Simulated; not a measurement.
## How CsAu answers to pressure

```cif
data_structure
_symmetry_space_group_name_H-M 'Pm-3m'
_symmetry_Int_Tables_number 221
_cell_length_a 4.2580
_cell_length_b 4.2580
_cell_length_c 4.2580
_cell_angle_alpha 90.000
_cell_angle_beta 90.000
_cell_angle_gamma 90.000
_cell_volume 77.20
loop_
_atom_site_label
_atom_site_type_symbol
_atom_site_symmetry_multiplicity
_atom_site_Wyckoff_symbol
_atom_site_fract_x
_atom_site_fract_y
_atom_site_fract_z
_atom_site_occupancy
Cs1 Cs 1 b 0.50000 0.50000 0.50000 1
Au1 Au 1 a 0.00000 0.00000 0.00000 1
```

The runs use the primitive cell with vectors (4.258, 0.000, 0.000), (0.000, 4.258, 0.000), (0.000, 0.000, 4.258) Å, to which the k mesh refers.

The structure is an experimental refinement, used without relaxation.

Spin–orbit coupling is left out, though it moves levels of the heavy atoms by tenths of an eV or more.

Level of theory: DFT, PBE, all-electron LAPW, scalar-relativistic.

Numerical set-up: a Γ-centred 10×10×10 k mesh, Fermi–Dirac smearing of 0.05 eV, basis error target 0.5 meV/atom, no spin polarisation.

The cell is scaled evenly with fractional coordinates held. Semilocal gaps are too small, but their slopes carry over better.

```csv
V/V(cell),P (GPa),gap on the k mesh (eV)
0.9700,1.47,0.928
1.0000,0.98,0.972
1.0300,0.57,1.015
1.0600,0.23,1.055
```

Q: From the rows at 0.9700 and 1.0300, what is the bulk modulus at the cell's volume?

A: B = −ΔP/Δln V = −[(0.57) − (1.47)]/0.06002 = 15.0 GPa. This is the modulus at 0.98 GPa, not at zero pressure.

Q: What are the gap's volume deformation potential and pressure coefficient?

A: dEg/dln V = (1.015 − 0.928)/0.06002 = 1.45 eV, and dEg/dP = −(dEg/dln V)/B = -97 meV/GPa: pressure narrows the gap.

Q: Predict the row at V/V(cell) = 0.9405. How far is a linear estimate of P off?

A: P = 2.03 GPa, gap 0.883 eV. The linear estimate P(cell) − B ln(V/V(cell)) = 1.90 GPa misses by 0.13 GPa, since the modulus grows under compression.

Cost: 5 timed runs behind this (inputs of 2 atoms) took 18 to 29 s of wall time each (median 21 s), on one thread (processor not recorded). The program was a development build.
